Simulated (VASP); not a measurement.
A run of VASP 6.6.1 is set up as follows.

INCAR

```
SYSTEM = MgZnO2
PREC = Accurate
ENCUT = 520
EDIFF = 1E-6
ISMEAR = 0
SIGMA = 0.1
LREAL = Auto
LASPH = .TRUE.
NELM = 100
ALGO = Fast
ISIF = 2
LWAVE = .FALSE.
LCHARG = .TRUE.
GGA = PE
LELF = .TRUE.
LVHAR = .TRUE.
NBANDS = 66
ISYM = 0
```

KPOINTS

```
Automatic mesh
0
Gamma
  2 2 2
  0.5 0.5 0.5
```

POSCAR

```
MgZnO2
1.0
    0.0000000000      3.5144788738      4.9464700837
   -3.0436279858     -1.7572394369      4.9464700837
    3.0436279858     -1.7572394369      4.9464700837
Mg Zn O
4 4 8
Direct
    0.0000000000      0.0000000000      0.0000000000
    0.0000000000      0.5000000000      0.5000000000
    0.5000000000      0.5000000000      0.0000000000
    0.5000000000      0.0000000000      0.5000000000
    0.5000000000      0.5000000000      0.5000000000
    0.5000000000      0.0000000000      0.0000000000
    0.0000000000      0.0000000000      0.5000000000
    0.0000000000      0.5000000000      0.0000000000
    0.2529130000      0.2529130000      0.2529130000
    0.2529130000      0.7529130000      0.7529130000
    0.7529130000      0.7529130000      0.2529130000
    0.7529130000      0.2529130000      0.7529130000
    0.7470870000      0.7470870000      0.7470870000
    0.7470870000      0.2470870000      0.2470870000
    0.2470870000      0.2470870000      0.7470870000
    0.2470870000      0.7470870000      0.2470870000
```

Potentials or basis: VASP PAW PBE potentials, release 64 (Mg, Zn, O).

Command:

```bash
$ cat potpaw_PBE.64/Mg/POTCAR potpaw_PBE.64/Zn/POTCAR potpaw_PBE.64/O/POTCAR > POTCAR
$ mpirun -np 1 vasp_std > vasp.out
```

(1) Predict the largest force.

(2) What does it give for the pressure?

(3) Estimate the band gap on the k mesh.

Results:

(1) 0.004 eV/Å.

(2) -0.6 GPa.

(3) 3.57 eV.

Caveat: the k mesh is coarse (spacing up to 0.63 Å⁻¹), so the values aren't converged.

Cost: the PBE single point behind this (16 atoms in its input) took 96 s (wall time) on one MPI rank of Intel Xeon 6975P-C (Granite Rapids). The host was shared, so the time is rough.
